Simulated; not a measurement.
SnAs under changes of volume

One of the cells (22.918 Å³/atom); the others are scaled copies at fixed shape and fractional positions:

```
Sn As
1.0
     0.00000    2.84050    2.84050
     2.84050    0.00000    2.84050
     2.84050    2.84050    0.00000
Sn As
1 1
Direct
  0.00000 0.00000 0.00000
  0.50000 0.50000 0.50000
```

| Property | Result |
| --- | --- |
| Program | unnamed code |
| Functional | PBEsol |
| Potentials or basis | all-electron LAPW, scalar-relativistic |
| Cutoff | 247 eV (chosen from the basis error) |
| Basis error allowed | 0.0005 eV/atom |
| k mesh | 8 × 8 × 8 |
| Occupations | fermi-dirac, width 0.05 eV |
| Spin | no spin polarisation |

| volume (Å³/atom) | energy over the lowest point (meV/atom) | pressure (GPa) |
| --- | --- | --- |
| 21.543 | ? | ? |
| 22.002 | 18.81 | 4.8 |
| 22.460 | 7.84 | 3.0 |
| 22.918 | 1.75 | 1.4 |
| 23.377 | 0.00 | -0.1 |
| 23.835 | 2.18 | -1.4 |
| 24.294 | 7.97 | -2.6 |

Q: What does the run at 21.543 Å³/atom give?

A: Energy over the lowest point 35.42 meV/atom; pressure 6.9 GPa.

Worked out: A Birch-Murnaghan fit of order 3 (a polynomial in V^(-2/3)) to the other rows has its minimum at 23.34 Å³/atom with B0 = V·E''(V) = 71 GPa and B' = 4.2. It gives 35.17 meV/atom at 21.543 Å³/atom, against the run's 35.42, and -dE/dV = 6.7 GPa, against 6.9.

Energies are extrapolated to zero smearing.

Run times: 7 timed runs behind this (PBEsol single point; inputs of 2 atoms) took 8.5 to 10 s of wall time each (median 9.1 s), on one thread of Arm Neoverse V1. Launch command: `dft run input.yaml --threads 1 --pin off --max-ram 3072MiB --backend cpu --events-out ev --progress --plain --runs-dir out`. The hosts were shared, so the times are rough. The program was a development build.
